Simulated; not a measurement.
An input (plane waves, PAW) for LaNbO4 that has something wrong with it:

```yaml
crystal:
  lattice:
    - [3.8374560232, -5.869884891, -0.132213634]
    - [3.8374560232, 5.869884891, -0.132213634]
    - [-3.7021523503, 0.0, 3.9724867364]
  atoms:
    - { symbol: Xx, position: [0.6250373608, 0.3749626392, 0.75] }
    - { symbol: La, position: [0.3749626392, 0.6250373608, 0.25] }
    - { symbol: Nb, position: [0.1247810228, 0.8752189772, 0.75] }
    - { symbol: Nb, position: [0.8752189772, 0.1247810228, 0.25] }
    - { symbol: O, position: [0.367853745, 0.9479973419, 0.6622007214] }
    - { symbol: O, position: [0.0520026581, 0.632146255, 0.8377992786] }
    - { symbol: O, position: [0.632146255, 0.0520026581, 0.3377992786] }
    - { symbol: O, position: [0.9479973419, 0.367853745, 0.1622007214] }
    - { symbol: O, position: [0.2856598023, 0.205809337, 0.1540922269] }
    - { symbol: O, position: [0.794190663, 0.7143401977, 0.3459077731] }
    - { symbol: O, position: [0.7143401977, 0.794190663, 0.8459077731] }
    - { symbol: O, position: [0.205809337, 0.2856598023, 0.6540922269] }
basis:
  ecutwfc: 420
  ecutrho_ratio: 4
kpoints:
  mp_grid: { grid: [6, 6, 6] }
hamiltonian:
  xc: pbe
scf:
  occupations: { method: gaussian, width: 0.05 }
  max_iter: 100
output:
  forces: true
  stress: true
```

Launched as:
```sh
dft run input.yaml --threads 4 --pin off --max-ram 8192MiB --backend cpu --events-out ev --progress --plain --runs-dir out
```

Problem. What is wrong with it?

Solution. An unknown element. Against the sound input: crystal.atoms[0].symbol: "La" → "Xx" (the cap on iterations is only a precaution).

What the program printed:

```
Error: YAML parse error: error: line 7 column 17: `Xx` is not an element symbol (H … Og, case-exact)
```

The input was refused before any iteration. Run time: 0.02 s on 4 threads of Arm Neoverse V1 (shared host), peak memory 0.02 GiB. The run before the change (PBE, 420 eV, 6×6×6 mesh) gave:

```tsv
run	P (GPa)	gap on the mesh (eV)	cell moment (μB)	largest force component (eV/Å)
sound	0.0	4.15	–	0.000
```

The chain of runs began from a cell as deposited in COD, expanded in volume.

Of that run: Semilocal functionals underestimate band gaps, commonly by a third or more.
